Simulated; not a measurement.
Method: DFT PBE, scalar-relativistic, plane waves, PAW.

Structure of InTe:

```yaml
crystal:
  lattice:
    - [3.88313, 0.00000, 0.00000]
    - [0.00000, 3.88313, 0.00000]
    - [0.00000, 0.00000, 3.88313]
  atoms:
    - { symbol: In, position: [0.00000, 0.00000, 0.00000] }
    - { symbol: Te, position: [0.50000, 0.50000, 0.50000] }
```

Plane waves to 420 eV, a k mesh through Γ of 12×12×12 on the computed 2-atom cell and Gaussian smearing (0.10 eV); no spin polarisation.

Levels along Γ–X–M–Γ–R–X | R–M, in eV from the Fermi level, sorted by energy at each point. Points in fractions of the primitive reciprocal vectors: Γ (0.000 0.000 0.000), X (0.000 0.500 0.000), M (0.500 0.500 0.000), R (0.500 0.500 0.500).
```tsv
point	k (1/Å, with 2π)	band 13	band 14	band 15	band 16	band 17	band 18	band 19
Γ	0.000	-1.25	-1.25	-1.25	4.24	4.24	7.19	7.19
-	0.116	-1.20	-1.20	-1.13	4.28	4.48	6.93	7.00
-	0.231	-1.07	-1.07	-0.88	4.40	4.98	6.50	6.50
-	0.347	-0.87	-0.87	-0.55	4.59	4.74	5.83	5.83
-	0.462	-0.61	-0.61	-0.17	3.92	4.86	5.12	5.12
-	0.578	-0.33	-0.33	0.30	3.06	4.49	4.49	5.18
-	0.694	-0.10	-0.10	0.85	2.24	4.04	4.04	5.50
X	0.809	-0.01	-0.01	1.49	1.51	3.87	3.87	5.66
-	0.925	-0.53	0.01	1.14	1.95	3.92	3.98	5.87
-	1.040	-1.43	0.07	0.34	2.64	4.08	4.19	6.46
-	1.156	-2.32	-0.61	0.15	3.25	4.33	4.40	7.23
-	1.271	-3.11	-1.58	0.25	3.80	4.62	4.67	7.64
-	1.387	-3.74	-2.50	0.34	4.32	4.83	5.05	7.33
-	1.502	-4.14	-3.34	0.41	4.81	5.00	5.41	6.80
M	1.618	-4.29	-3.97	0.43	5.06	5.06	5.57	6.52
-	1.782	-4.19	-2.94	0.38	4.48	5.14	5.30	6.96
-	1.945	-3.89	-1.48	0.19	3.54	4.99	5.34	7.46
-	2.108	-3.42	-0.14	0.11	2.70	5.04	5.62	7.37
-	2.272	-2.81	-0.54	0.87	2.85	5.47	5.82	6.30
-	2.435	-2.12	-0.91	0.17	4.34	5.42	5.45	6.14
-	2.599	-1.51	-1.16	-0.74	4.42	4.62	6.41	6.85
Γ	2.762	-1.25	-1.25	-1.25	4.24	4.24	7.19	7.19
-	2.962	-1.47	-1.47	-0.39	4.65	4.65	6.03	6.93
-	3.163	-1.94	-1.94	1.01	4.29	5.21	5.21	6.48
-	3.363	-2.38	-2.38	0.97	4.03	4.03	4.33	7.78
-	3.563	-2.67	-2.67	-0.36	2.55	2.55	5.08	9.11
-	3.763	-2.75	-2.75	-1.50	1.26	1.26	3.42	10.67
-	3.963	-2.66	-2.66	-2.21	0.33	0.33	1.24	13.17
R	4.163	-2.58	-2.58	-2.35	-0.04	-0.04	-0.04	14.71
-	4.327	-2.75	-2.50	-2.35	0.08	0.46	0.79	13.50
-	4.490	-2.93	-2.25	-2.07	0.41	1.59	2.38	11.48
-	4.654	-2.84	-1.85	-1.58	0.95	2.93	4.18	9.61
-	4.817	-2.40	-1.33	-0.90	1.67	3.88	5.76	8.50
-	4.981	-1.66	-0.75	-0.04	2.54	3.51	5.76	7.10
-	5.144	-0.71	-0.23	0.91	2.33	3.41	4.58	6.06
X	5.308	-0.01	-0.01	1.49	1.51	3.87	3.87	5.66
R	5.308	-2.58	-2.58	-2.35	-0.04	-0.04	-0.04	14.71
-	5.423	-2.75	-2.52	-2.47	0.22	0.22	0.25	13.79
-	5.539	-3.10	-2.88	-2.15	0.85	0.85	0.93	12.21
-	5.654	-3.49	-3.25	-1.65	1.69	1.69	1.84	10.59
-	5.770	-3.82	-3.56	-1.02	2.65	2.65	2.89	9.09
-	5.886	-4.08	-3.78	-0.35	3.66	3.66	4.00	7.80
-	6.001	-4.23	-3.92	0.20	4.60	4.60	5.04	6.87
M	6.117	-4.29	-3.97	0.43	5.06	5.06	5.57	6.52
```

Spin-orbit coupling is left out, which matters for the bands of heavy elements.

Cost: 1 run of about 0.33 core-minutes, on Arm Neoverse V2 (shared hosts).